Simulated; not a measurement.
Calculated ²³Na nuclear quadrupole resonance for Na₂TiSi₄H₄O₁₃

Cell: a computed structure from the Materials Project (it need not be an observed phase), atoms as given.

Space group P42_12 (No. 90); a = 7.4300, c = 10.8657 Å.

| site | Wyckoff | site symmetry | x | y | z |
| --- | --- | --- | --- | --- | --- |
| Na | 4d | 2.. | 0.5000 | 0.5000 | 0.1695 |
| Ti | 2c | 4.. | 0.0000 | 0.5000 | 0.2182 |
| Si | 8g | 1 | 0.2599 | 0.8184 | 0.3556 |
| H | 8g | 1 | 0.2229 | 0.6244 | 0.0097 |
| O23 | 8g | 1 | 0.4646 | 0.7479 | 0.3264 |
| O31 | 8g | 1 | 0.1176 | 0.7274 | 0.2632 |
| O39 | 2c | 4.. | 0.0000 | 0.5000 | 0.0573 |
| O41 | 4f | ..2 | 0.2156 | 0.7844 | 0.5000 |
| O45 | 4e | ..2 | 0.3533 | 0.6467 | 0.0000 |

One atom of each set is listed.

Method: Kohn–Sham DFT, PBE, plane waves and PAW, scalar-relativistic, 420 eV cutoff, Γ-centred 3×3×2 k-points, Fermi–Dirac smearing 0.02 eV.

²³Na: I = 3/2, Q = 104.0 mb (year-2017 value). Static lattice, zero field.

(1) At which frequencies do the ²³Na NQR lines lie?

Answers

(1) For I = 3/2 there is one line, ν = (|C_Q|/2)(1 + η²/3)^½.

| site | atoms | V_zz (10²¹ V/m²) | C_Q (MHz) | η | line frequencies (MHz) |
| --- | --- | --- | --- | --- | --- |
| Na | 4 | 0.66 | 1.66 | 0.21 | 0.835 |

The largest force is 0.5 eV/Å, so the atoms aren't at the calculated equilibrium and relaxing them would move these values.

Timing: the run behind this (48 atoms in its input) needed 1.9 min (wall time) on one thread of Arm Neoverse V1. The command was `dft run input.yaml --threads 1 --pin off --max-ram 2560MiB --backend cpu --events-out ev --progress --plain --runs-dir out`. The host was shared with other jobs. The program was a development build.
